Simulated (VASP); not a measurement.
# HgSe (F-43m) in VASP: a series of runs

Runs on HgSe. Level: r2SCAN+rVV10. Tasks: single point, relaxation of cell and atoms.

Program: VASP 6.6.1. These are calculated values, not measurements. Logs are shortened: lines on timing, memory, paths and dates and some standing lists are left out, and cuts for length are marked.

## Step 1: The cell of the first run

It takes space group F-43m (No. 216, cubic). Conventional cell: a = 6.145 Å, b = 6.145 Å, c = 6.145 Å, α = 90.00°, β = 90.00°, γ = 90.00°. Hg (site symmetry -43m) has 4 Se at 2.66 Å within 3.5 Å. Within 3.5 Å of Se (site symmetry -43m) lie 4 Hg at 2.66 Å.

## Step 2: Single point, r2SCAN+rVV10

POSCAR

```
HgSe
1.0
    0.0000000000      3.0723005542      3.0723005542
    3.0723005542      0.0000000000      3.0723005542
    3.0723005542      3.0723005542      0.0000000000
Hg Se
1 1
Direct
    0.0000000000      0.0000000000      0.0000000000
    0.2500000000      0.2500000000      0.2500000000
```

INCAR.step1

```
PREC = Accurate ; ENCUT = 550
ISMEAR = -1 ; SIGMA = 0.05
LREAL = F ; LASPH = T
NELM = 120 ; NBANDS = 16
GGA = PE ; ALGO = Normal
EDIFF = 1E-5 ; LWAVE = T
LCHARG = F ; GGA_COMPAT = F
```

INCAR.step2

```
PREC = Accurate ; ENCUT = 550
EDIFF = 1E-6 ; ISMEAR = -1
SIGMA = 0.05 ; LREAL = F
LASPH = T ; NELM = 120
ALGO = Normal ; ISIF = 2
LWAVE = F ; LCHARG = F
METAGGA = R2SCAN ; LMIXTAU = T
LUSE_VDW = T ; IVDW_NL = 2
BPARAM = 11.95 ; CPARAM = 0.0093
NBANDS = 16 ; ISTART = 1
GGA_COMPAT = F
```

KPOINTS

```
Automatic mesh
0
Gamma
  8 8 8
```

Potentials or basis: VASP PAW PBE potentials, release 64 (Hg, Se).

Run with:

```sh
$ cat potpaw_PBE.64/Hg/POTCAR potpaw_PBE.64/Se/POTCAR > POTCAR
$ cp INCAR.step1 INCAR
$ mpirun -np 1 vasp_std > vasp.out
$ cp INCAR.step2 INCAR
$ mpirun -np 1 vasp_std > vasp.out
```

OUTCAR:

```text
PREC = Accurate
   ENCUT = 550
   EDIFF = 1E-6
   ISMEAR = -1
   LREAL = F
   LASPH = T
   NELM = 120
   ISIF = 2
   METAGGA = R2SCAN
   IVDW_NL = 2
   BPARAM = 11.95
   ISTART = 1

 ion  position               nearest neighbor table
   1  0.000  0.000  0.000-   2 2.66   2 2.66   2 2.66   2 2.66
   2  0.250  0.250  0.250-   1 2.66   1 2.66   1 2.66   1 2.66

  LATTYP: Found a face centered cubic cell.
 ALAT       =     6.1446011084

  Lattice vectors:

 A1 = (   0.0000000000,   3.0723005542,   3.0723005542)
 A2 = (   3.0723005542,   0.0000000000,   3.0723005542)
 A3 = (   3.0723005542,   3.0723005542,   0.0000000000)

Analysis of symmetry for initial positions (statically):
=====================================================================
 Subroutine PRICEL returns:
 Original cell was already a primitive cell.

 Routine SETGRP: Setting up the symmetry group for a
 face centered cubic supercell.

 Subroutine GETGRP returns: Found 24 space group operations
 (whereof 24 operations were pure point group operations)
 out of a pool of 48 trial point group operations.

The static configuration has the point symmetry T_d .

Analysis of symmetry for dynamics (positions and initial velocities):
=====================================================================
 Subroutine PRICEL returns:
 Original cell was already a primitive cell.

 Routine SETGRP: Setting up the symmetry group for a
 face centered cubic supercell.

 Subroutine GETGRP returns: Found 24 space group operations
 (whereof 24 operations were pure point group operations)
 out of a pool of 48 trial point group operations.

The dynamic configuration has the point symmetry T_d .

 Subroutine INISYM returns: Found 24 space group operations
 (whereof 24 operations are pure point group operations),
 and found     1 'primitive' translations

----------------------------------------------------------------------------------------

                                     Primitive cell

  volume of cell :      57.9991

  direct lattice vectors                    reciprocal lattice vectors
     0.000000000  3.072300554  3.072300554    -0.162744494  0.162744494  0.162744494
     3.072300554  0.000000000  3.072300554     0.162744494 -0.162744494  0.162744494
     3.072300554  3.072300554  0.000000000     0.162744494  0.162744494 -0.162744494

  length of vectors
     4.344889111  4.344889111  4.344889111     0.281881733  0.281881733  0.281881733

  position of ions in fractional coordinates (direct lattice)
     0.000000000  0.000000000  0.000000000
     0.250000000  0.250000000  0.250000000

  ion indices of the primitive-cell ions
   primitive index   ion index
                 1           1
                 2           2

----------------------------------------------------------------------------------------

 KPOINTS: Automatic mesh

Automatic generation of k-mesh.
 Grid dimensions read from file:
 generate k-points for:    8    8    8

 Generating k-lattice:

  Cartesian coordinates                     Fractional coordinates (reciprocal lattice)
    -0.020343062  0.020343062  0.020343062     0.125000000  0.000000000  0.000000000
     0.020343062 -0.020343062  0.020343062     0.000000000  0.125000000  0.000000000
     0.020343062  0.020343062 -0.020343062     0.000000000  0.000000000  0.125000000

  Length of vectors
     0.035235217  0.035235217  0.035235217

  Shift w.r.t. Gamma in fractional coordinates (k-lattice)
     0.000000000  0.000000000  0.000000000

 Subroutine IBZKPT returns following result:
 ===========================================

 Found     29 irreducible k-points:

 Following reciprocal coordinates:
            Coordinates               Weight
  0.000000  0.000000  0.000000      1.000000
  0.125000  0.000000  0.000000      8.000000
  0.250000  0.000000  0.000000      8.000000
  0.375000  0.000000  0.000000      8.000000
  0.500000  0.000000  0.000000      4.000000
  0.125000  0.125000  0.000000      6.000000
[... 16 lines left out ...]
  0.500000  0.250000  0.125000     48.000000
 -0.375000  0.250000  0.125000     24.000000
 [... further k-points ...]
   k-points           NKPTS =     29   k-points in BZ     NKDIM =     29   number of bands    NBANDS=     16
   number of dos      NEDOS =    301   number of ions     NIONS =      2
   total plane-waves  NPLWV =  46656
   dimension x,y,z NGX =    36 NGY =   36 NGZ =   36
   dimension x,y,z NGXF=    72 NGYF=   72 NGZF=   72
   ions per type =               1   1
   NGX,Y,Z   is equivalent  to a cutoff of  13.77, 13.77, 13.77 a.u.
   NGXF,Y,Z  is equivalent  to a cutoff of  27.55, 27.55, 27.55 a.u.
 SYSTEM =  unknown system
   PREC   = accura    normal or accurate (medium, high low for compatibility)
   ISTART =      1    job   : 0-new  1-cont  2-samecut
   ICHARG =      0    charge: 1-file 2-atom 10-const
   ISPIN  =      1    spin polarized calculation?
   LNONCOLLINEAR =      F non collinear calculations
   LSORBIT =      F    spin-orbit coupling
   LASPH  =      T    aspherical Exc in radial PAW
   ENCUT  =  550.0 eV  40.42 Ry    6.36 a.u.   8.31  8.31  8.31*2*pi/ulx,y,z
   NELM   =    120;   NELMIN=  2; NELMDL=  0     # of ELM steps
   EDIFF  = 0.1E-05   stopping-criterion for ELM
   LREAL  =      F    real-space projection
   EDIFFG = 0.1E-04   stopping-criterion for IOM
   NSW    =      0    number of steps for IOM
   IBRION =     -1    ionic relax: 0-MD 1-quasi-New 2-CG
   NFREE  =      0    steps in history (QN), initial steepest desc. (CG)
   ISIF   =      2    stress and relaxation
   ISYM   =      2    0-nonsym 1-usesym 2-fastsym
   POTIM  = 0.5000    time-step for ionic-motion
   TEBEG  =    0.0;   TEEND  =   0.0 temperature during run
   PSTRESS=    0.0 pullay stress
   NELECT =      18.0000    total number of electrons
   NUPDOWN=      -1.0000    fix difference up-down
   EMIN   =  10.00;   EMAX   =-10.00  energy-range for DOS
   EFERMI =   0.00;   METHOD = LEGACY
   ISMEAR =    -1;   SIGMA  =   0.05  broadening in eV -4-tet -1-fermi 0-gaus
   EFERMI_NEDOS =   21; number of points for ismear=-14 and -15
   IALGO  =     38    algorithm
   IMIX   =      4    mixing-type and parameters
     AMIX     =   0.40;   BMIX     =  1.00
     AMIX_MAG =   1.60;   BMIX_MAG =  1.00
  volume/ion in A,a.u.               =      29.00       195.70
  Fermi-wavevector in a.u.,A,eV,Ry     =   1.108388  2.094550 16.715095  1.228525
  Thomas-Fermi vector in A             =   2.244915
   LORBIT       =      0    0 simple, 1 ext, 2 COOP (PROOUT), +10 PAW based schemes
   METAGGA = R2SCAN    functional components
   LHFCALC =     F    Hartree Fock is set to
   AEXX    =    0.0000 exact exchange contribution
   IVDW_NL    =     2    kernel type
   BPARAM     =11.9500
   IVDW    =     0    specifies the selected vdW correction
   LEPSILON=     F    determine dielectric tensor
   LRPA    =     F    only Hartree local field effects (RPA)
 non-spin polarized calculation
  energy-cutoff  :      550.00
  volume of cell :       58.00
 maximum number of plane-waves:      1724
 NGX is ok and might be reduce to    36
   NGX = 17   NGY = 17   NGZ = 17

 number of electron      17.9999999 magnetization

 Free energy of the ion-electron system (eV)
  ---------------------------------------------------
  ext. energy  EPLUGINS =         0.00000000
  ---------------------------------------------------
  free energy    TOTEN  =       -63.65771335 eV

  energy without entropy =      -63.65709668  energy(sigma->0) =      -63.65740501

 E-fermi :   1.2136     XC(G=0):  -9.5799

 val. band max:        1.1564512463   @ k =   0.0000   0.0000   0.0000
 cond. band min:       1.9200133179   @ k =   0.1250   0.0000   0.0000
 fundamental gap:      0.7635620716
 Fermi energy:         1.2135678295

 k-point     1 :       0.0000    0.0000    0.0000
  band No.  band energies     occupation
      1     -12.5820      2.00000
      2      -6.0753      2.00000
      3      -6.0753      2.00000
      4      -6.0753      2.00000
      5      -5.3318      2.00000
      6      -5.3318      2.00000
[... 8 lines left out ...]
     15      12.9654      0.00000
     16      12.9654      0.00000

 k-point     2 :       0.1250    0.0000    0.0000
  band No.  band energies     occupation
      1     -12.5176      2.00000
      2      -6.0452      2.00000
      3      -6.0452      2.00000
      4      -6.0418      2.00000
      5      -5.3338      2.00000
      6      -5.3338      2.00000
[... 8 lines left out ...]
     15      12.0468      0.00000
     16      12.0468      0.00000

 k-point     3 :       0.2500    0.0000    0.0000
  band No.  band energies     occupation
      1     -12.3574      2.00000
      2      -5.9776      2.00000
      3      -5.9776      2.00000
      4      -5.8875      2.00000
      5      -5.3286      2.00000
      6      -5.3286      2.00000
[... 8 lines left out ...]
     15      11.7476      0.00000
     16      11.7476      0.00000

 k-point     4 :       0.3750    0.0000    0.0000
  band No.  band energies     occupation
      1     -12.1908      2.00000
      2      -5.9214      2.00000
      3      -5.9214      2.00000
      4      -5.5013      2.00000
      5      -5.3044      2.00000
      6      -5.3044      2.00000
[... 8 lines left out ...]
     15      12.5135      0.00000
     16      12.5135      0.00000
[... 324 lines left out ...]
 k-point    22 :       0.3750    0.2500    0.1250
  band No.  band energies     occupation
      1     -12.2358      2.00000
      2      -5.9476      2.00000
      3      -5.8678      2.00000
      4      -5.7850      2.00000
      5      -5.3577      2.00000
      6      -5.2768      2.00000
[... 8 lines left out ...]
     15      13.0372      0.00000
     16      13.6303      0.00000

 k-point    23 :       0.5000    0.2500    0.1250
  band No.  band energies     occupation
      1     -12.1006      2.00000
      2      -5.8667      2.00000
      3      -5.8195      2.00000
      4      -5.5269      2.00000
      5      -5.2989      2.00000
      6      -5.2080      2.00000
[... 8 lines left out ...]
     15      13.2569      0.00000
     16      13.7764      0.00000

 k-point    24 :      -0.3750    0.2500    0.1250
  band No.  band energies     occupation
      1     -12.0436      2.00000
      2      -5.8475      2.00000
      3      -5.7963      2.00000
      4      -5.3800      2.00000
      5      -5.3126      2.00000
      6      -4.9479      2.00000
[... 8 lines left out ...]
     15      12.9766      0.00000
     16      13.8855      0.00000

 [... further k-points ...]

------------------------ aborting loop because EDIFF is reached ----------------------------------------

  FORCE on cell =-STRESS in cart. coord.  units (eV):
  Direction    XX          YY          ZZ          XY          YZ          ZX
  --------------------------------------------------------------------------------------
  -------------------------------------------------------------------------------------
  Total        0.1642424      0.1642424      0.1642424      0.0000000      0.0000000      0.0000000
  in kB        4.5370612      4.5370612      4.5370612      0.0000000      0.0000000      0.0000000
  external PRESSURE =       4.5370612 kB  Pullay stress =       0.0000000 kB

 VOLUME and BASIS-vectors are now :
 -----------------------------------------------------------------------------
  energy-cutoff  :      550.00
  volume of cell :       58.00
      direct lattice vectors                 reciprocal lattice vectors
     0.000000000  3.072300554  3.072300554    -0.162744494  0.162744494  0.162744494
     3.072300554  0.000000000  3.072300554     0.162744494 -0.162744494  0.162744494
     3.072300554  3.072300554  0.000000000     0.162744494  0.162744494 -0.162744494

 POSITION                                       TOTAL-FORCE (eV/Angst)
 -----------------------------------------------------------------------------------
      0.00000      0.00000      0.00000        -0.000000     -0.000000     -0.000000
      1.53615      1.53615      1.53615         0.000000      0.000000      0.000000
 -----------------------------------------------------------------------------------
    total drift:                                0.000000      0.000000      0.000000

  FREE ENERGIE OF THE ION-ELECTRON SYSTEM (eV)
  ---------------------------------------------------
  free  energy   TOTEN  =       -63.6577133462 eV

  energy  without entropy=      -63.6570966787  energy(sigma->0) =      -63.65740501
```

Run time: 4.4 min. Hardware: 1 thread of Intel Xeon Platinum 8375C at 2.90GHz (Ice Lake), shared host; peak memory 0.39 GiB.

What came out:

```yaml
Free_energy: -63.6577 eV
Pressure: 0.5 GPa
Band_gap_on_the_k_mesh: zero (filled and empty bands touch)
```

Caveat: semilocal functionals underestimate gaps, and a narrow one can read as zero; the PAW data sets were made with another functional, which shifts forces and pressure a little; spin-orbit coupling is left out, which moves the levels of the heavy elements.

## Step 3: Relaxation of cell and atoms, r2SCAN+rVV10

This run uses another cell than the first one, of 27.98 Å³/atom.

POSCAR

```
HgSe
1.0
    0.0000000000      3.0360000000      3.0360000000
    3.0360000000      0.0000000000      3.0360000000
    3.0360000000      3.0360000000      0.0000000000
Hg Se
1 1
Direct
    0.0000000000      0.0000000000      0.0000000000
    0.2500000000      0.2500000000      0.2500000000
```

INCAR.step1

```
ALGO     = Normal         # electronic algorithm
EDIFF    = 1E-5           # SCF threshold, eV
EDIFFG   = -0.005         # ionic threshold
ENCUT    = 550            # plane-wave cutoff, eV
GGA      = PE             # functional
GGA_COMPAT= False        
IBRION   = 2              # ionic algorithm
ISIF     = 3              # what is computed and relaxed
ISMEAR   = -1             # smearing method
LASPH    = True           # aspherical terms in the spheres
LCHARG   = False          # write CHGCAR
LREAL    = False          # projectors in reciprocal space
LWAVE    = True           # write WAVECAR
NELM     = 120            # most SCF steps
NELMIN   = 4            
NSW      = 100            # ionic steps
PREC     = Accurate       # precision mode
SIGMA    = 0.05           # smearing width, eV
```

INCAR.step2

```
ALGO     = Normal         # electronic algorithm
BPARAM   = 11.95        
CPARAM   = 0.0093       
EDIFF    = 1E-7           # SCF threshold, eV
EDIFFG   = -0.01          # ionic threshold
ENCUT    = 550            # plane-wave cutoff, eV
GGA_COMPAT= False        
IBRION   = 2              # ionic algorithm
ISIF     = 3              # what is computed and relaxed
ISMEAR   = -1             # smearing method
ISTART   = 1            
IVDW_NL  = 2            
LASPH    = True           # aspherical terms in the spheres
LCHARG   = False          # write CHGCAR
LMIXTAU  = True         
LREAL    = False          # projectors in reciprocal space
LUSE_VDW = True         
LWAVE    = False          # write WAVECAR
METAGGA  = R2SCAN         # meta-GGA
NELM     = 120            # most SCF steps
NELMIN   = 4            
NSW      = 80             # ionic steps
PREC     = Accurate       # precision mode
SIGMA    = 0.05           # smearing width, eV
```

KPOINTS

```
k-points
0
Gamma
  8 8 8
```

Potentials or basis: VASP PAW PBE potentials, release 64 (Hg, Se).

Run with:

```sh
$ cat potpaw_PBE.64/Hg/POTCAR potpaw_PBE.64/Se/POTCAR > POTCAR
$ cp INCAR.step1 INCAR
$ mpirun -np 1 vasp_std > vasp.out
$ cp INCAR.step2 INCAR
$ mpirun -np 1 vasp_std > vasp.out
```

It took 12 min on 1 thread of Intel Xeon Platinum 8375C at 2.90GHz (Ice Lake), shared host; peak memory 0.4 GiB.

The run converged. Its results:

```
Free energy                           : -63.6579 eV
Relaxed volume                        : 29.24 Å³/atom
Relaxed cell                          : a = 4.357 Å, b = 4.357 Å, c = 4.357 Å, α = 60.00°, β = 60.00°, γ = 60.00°
Space group after relaxing (to 0.1 Å) : F-43m (No. 216)
Energy gained by relaxing             : 9.7 meV/atom
Ionic steps                           : 3
Pressure after relaxing               : 0.0 GPa
Band gap on the k mesh                : zero (filled and empty bands touch)
```

Step by step:
```csv
step,energy change (eV),largest force (eV/Å),pressure (GPa),volume (Å³)
1,0.0000,0.0000,2.59,55.97
2,-0.0152,0.0000,-1.05,59.72
3,-0.0194,0.0000,0.01,58.47
```

Final structure:
```
Hg Se
1.0
     0.00000    3.08065    3.08065
     3.08065    0.00000    3.08065
     3.08065    3.08065    0.00000
Hg Se
1 1
Direct
  0.00000 0.00000 0.00000
  0.25000 0.25000 0.25000
```

Levels at points of the mesh, in eV from the Fermi level:
```tsv
k point	band 5	band 6	band 7	band 8	band 9	band 10	band 11	band 12	band 13
(0.00, 0.00, 0.00)	-6.51	-6.51	-0.78	-0.06	-0.06	-0.06	5.90	5.90	5.90
(0.50, 0.00, 0.00)	-6.47	-6.21	-5.43	-0.99	-0.99	1.30	6.61	6.61	7.14
(0.50, 0.50, 0.00)	-6.41	-6.16	-5.05	-2.27	-2.27	2.90	3.24	8.65	10.21
```

Caveat: semilocal functionals underestimate gaps, and a narrow one can read as zero; the PAW data sets were made with another functional, which shifts forces and pressure a little; spin-orbit coupling is left out, which moves the levels of the heavy elements.

The gap in the log of VASP goes by the Fermi energy; the results here count the filled bands.